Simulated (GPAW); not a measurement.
Runs of GPAW 26.7.0 on TaC. It takes space group Fm-3m (No. 225, cubic). The conventional cell has a = 4.446 Å, b = 4.446 Å, c = 4.446 Å, α = 90.00°, β = 90.00°, γ = 90.00°. Around Ta (site symmetry m-3m) lie 6 C at 2.22 Å. C (site symmetry m-3m) has 6 Ta at 2.22 Å as nearest neighbours. 

```tsv
task	level	potentials or basis	U	k mesh	cutoff (eV)	smearing	maxiter	k mesh for the DOS	dos width	fermi k mesh	convergence	other keys	mesh quality	gap on the mesh (eV)	pressure (GPa)
density of states	PBEsol+D4	PAW data sets generated in the run's folder for this functional, pw	-	6 × 6 × 6	680	fermi-dirac 0.01 eV	150	9 × 9 × 9	0.1 eV	-	-	-	coarse	none	(a)
Fermi surface	RPBE	the program's PAW data sets (release 1.2.1) made for this functional, pw	-	6 × 6 × 6	680	fermi-dirac 0.01 eV	150	-	-	10 × 10 × 10	-	-	coarse	none	12.3
single point	PBEsol+U	PAW data sets generated in the run's folder for this functional, pw	Ta d U = 3 eV	8 × 8 × 8	650	fermi-dirac 0.05 eV	120	-	-	-	default	-	not flagged	none	6.5
optical spectrum	PBEsol+U	PAW data sets generated in the run's folder for this functional, pw	Ta d U = 3 eV	8 × 8 × 8	650	fermi-dirac 0.05 eV	75	-	-	-	-	several, not listed	not flagged	none	-
electron localisation function	RPBE	the program's PAW data sets (release 1.2.1) made for this functional, pw	-	6 × 6 × 6	680	fermi-dirac 0.01 eV	150	-	-	-	-	-	coarse	none	12.3
```

Alike in all rows: no spin polarisation; cell as given.

Task: Estimate the missing entries.

Result: (a) -3.6.

Caveats: some runs use coarse meshes; the cutoff is short for stress and forces, so pressures can be off by a GPa or more (some runs); U without spin polarisation on a metal has little footing (some runs); the U is typed as a test and isn't derived for this compound (some runs); pairwise dispersion overbinds metals, which lowers pressure and volume (some runs); the intraband term hangs on this k mesh (some runs); the long-wavelength limit can be off by several per cent where d states take part (some runs); response on these states lacks terms of the Hamiltonian (some runs).

A k mesh can miss the band edges, and the runs leave out spin-orbit coupling on Ta.

A gap of «none» marks a metal or a gap under the smearing width.

Runs at the PBE level aren't shown here.

Cost: 5 timed runs behind this took 6 s to 3.9 min of wall time each (median 12 s), on one thread of various AMD EPYC, Arm Neoverse and Intel Xeon processors. Of these: PBEsol+U single point, 9.6 s. The hosts were shared with other jobs.
